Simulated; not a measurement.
Set up this calculation, as the native input.

```
Task                : single point
Functional          : PBE
Potentials or basis : built-in PAW
Cutoff              : 420 eV (not typed: the program's choice for these potentials)
k mesh              : 12 × 13 × 11
Occupations         : gaussian, width 0.011 eV
Spin                : no spin polarisation
```

Ir:

```xyz
1
Lattice="0.0645 1.8374 1.7560 1.9418 0.0774 1.7431 2.1728 2.0554 -0.1536" Properties=species:S:1:pos:R:3 pbc="T T T"
Ir    0.0000    0.0000    0.0000
```

This isn't the form of Ir at room conditions, which is fcc.

The cell isn't the ideal one: cell sheared at random, sigma 0.1, atoms nudged by 0.01 Å.

The input as run:

input.yaml

```yaml
crystal:
  lattice:
    - [0.06446927, 1.83735574, 1.75604886]
    - [1.94181314, 0.07743499, 1.74308315]
    - [2.17282487, 2.05540176, -0.15357675]
  atoms:
    - { symbol: Ir, position: [0.0, 0.0, 0.0] }
hamiltonian:
  xc: pbe
  pseudopotentials: { kind: paw }
kpoints:
  mp_grid: { grid: [12, 13, 11] }
scf:
  occupations: { method: gaussian, width: 0.011 }
output:
  forces: true
  stress: true
  eigenvalues: true
```

Potentials or basis: built-in PAW.

The run is started by

```bash
$ dft run input.yaml --threads 2 --pin off --max-ram 5632MiB --backend cpu --events-out ev --progress --plain --runs-dir out
```

Results of the run:

The pressure is 28.5 GPa and the band gap on the k mesh is none (metal or under the smearing width).

Caveat: the pressure on the cell as given is tens of GPa.

It took 5.3 s on 2 threads of Intel(R) Xeon(R) Processor @ 2.70GHz (shared host), peak memory 0.45 GiB.
